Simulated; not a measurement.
# Ga2AsP: a faulty run and its cure

The input below was meant for crystalline Ga2AsP, with r2SCAN, plane waves and PAW.

```yaml
crystal:
  lattice:
    - [1.965109438, 1.134556463, 6.4172648725]
    - [-1.965109438, 1.134556463, 6.4172648725]
    - [0.0, -2.2691129261, 6.4172648725]
  atoms:
    - { symbol: Ga, position: [0.9975557, 0.9975557, 0.9975557] }
    - { symbol: Ga, position: [0.50249104, 0.50249104, 0.50249104] }
    - { symbol: P, position: [0.62501978, 0.62501978, 0.62501978] }
    - { symbol: As, position: [0.12493347, 0.12493347, 0.12493347] }
basis:
  ecutwfc: 500
kpoints:
  mp_grid: { grid: [12, 12, 12] }
hamiltonian:
  xc: r2scan
scf:
  occupations: { method: fermi_dirac, width: 0.73 }
output:
  forces: true
  stress: true
  eigenvalues: true
```

Command:

```bash
dft run input.yaml --threads 1 --pin off --max-ram 2560MiB --backend cpu --events-out ev --progress --plain --runs-dir out
```

From the log (HF is the Harris–Foulkes energy, dr2 the density residual in eV):

```text
Pseudopotential: As, paw, valence charge 15, recommended cutoff 500 eV (meta_gga)
Crystal: 4 atoms, lattice volume = 85.845 Å³
Basis set: ecut = 500 eV, 2135 PW (Γ), FFT grids on a1−a3, a2−a3, a3, exchange–correlation on 120×120×200 points (64 copies of the dense FFT grid, shifted against one another)
Bands: 37, of which v1, the nominal top of the filled ones, is band 23 counted from 1 (22 counted from 0)
Symmetry: 6 space group operations
Space group: R3m (ITA 160), of the structure as read, at distance tolerance 4.4e-5 Å
k-points: 189 of 1728 (time reversal used)
PAW frozen core: Ga, regenerated for the run's functional (the file was generated under x = pbe(κ = 0.804, μ = 0.2195), c = pbe(β = 0.0667))
PAW frozen core: P, regenerated for the run's functional (the file was generated under x = pbe(κ = 0.804, μ = 0.2195), c = pbe(β = 0.0667))
PAW frozen core: As, regenerated for the run's functional (the file was generated under x = pbe(κ = 0.804, μ = 0.2195), c = pbe(β = 0.0667))
Initial density: superposition of atomic densities, corrected by the library's trained network
SCF iter   1: HF=-13206.601085 eV  Δρ=8.72e-3  dr2=5.26e-2  dr2_τ=9.96e-3
SCF iter   2: HF=-13206.668485 eV  Δρ=9.72e-3  dr2=6.62e-2  dr2_τ=6.13e-4
SCF iter   3: HF=-13206.610253 eV  Δρ=1.10e-3  dr2=6.81e-4  dr2_τ=1.37e-5
SCF iter   4: HF=-13206.609781 eV  Δρ=2.62e-4  dr2=7.09e-5  dr2_τ=1.47e-6
SCF iter   5: HF=-13206.609742 eV  Δρ=6.41e-5  dr2=6.61e-6  dr2_τ=1.97e-7
SCF iter   6: HF=-13206.609739 eV  Δρ=1.52e-5  dr2=3.00e-7  dr2_τ=6.96e-9
SCF iter   7: F=-13206.609739 eV  HF=-13206.609739 eV  Δρ=5.36e-6  dr2=4.91e-8  dr2_τ=6.45e-10
SCF 1 converged in 7 iterations: F = -13206.609739 eV  dr2 = 4.91e-8
SCF converged after 7 iterations
Free energy (F): -13206.609739 eV
E sigma→0 (E₀):  -13205.872638 eV
Entropy (-TS):   -1.474201 eV (-368.550 meV/atom)
Fermi energy:    8.132276 eV
--- Forces (eV/Å), atoms counted from 1 ---
  atom   1  Ga     0.00000000     0.00000000    -0.15031949
  atom   2  Ga     0.00000000    -0.00000000     0.16363410
  atom   3  P      0.00000000    -0.00000000     0.06887423
  atom   4  As     0.00000000     0.00000000    -0.08220818
--- Stress (GPa, compression-positive) ---
        1.435668       0.000000       0.000000
        0.000000       1.435668      -0.000000
        0.000000      -0.000000       1.564252
  P = ⅓ Tr σ = 1.4785 GPa (14.785 kbar)
```

Task: The run converged, but its numbers aren't those of the intended crystal and state. Why?

Result: The fault is a smearing wider than the gap allows. The width is not small against the gap, so it moves electrons across it. The cure is a narrow smearing or fixed occupations.

Mended input, as a difference:

```diff
 scf:
-  occupations: { method: fermi_dirac, width: 0.73 }
+  occupations: { method: gaussian, width: 0.02 }
```

Result of the mended run: a gap on the mesh of 1.46 eV, a largest force of 0.017 eV/Å. The faulty run's energy lay 82.7 meV per atom higher.

The mended run took 2.2 min on 1 thread of AMD EPYC 7R43 64-Core Processor (Zen 3) (shared host), peak memory 0.89 GiB.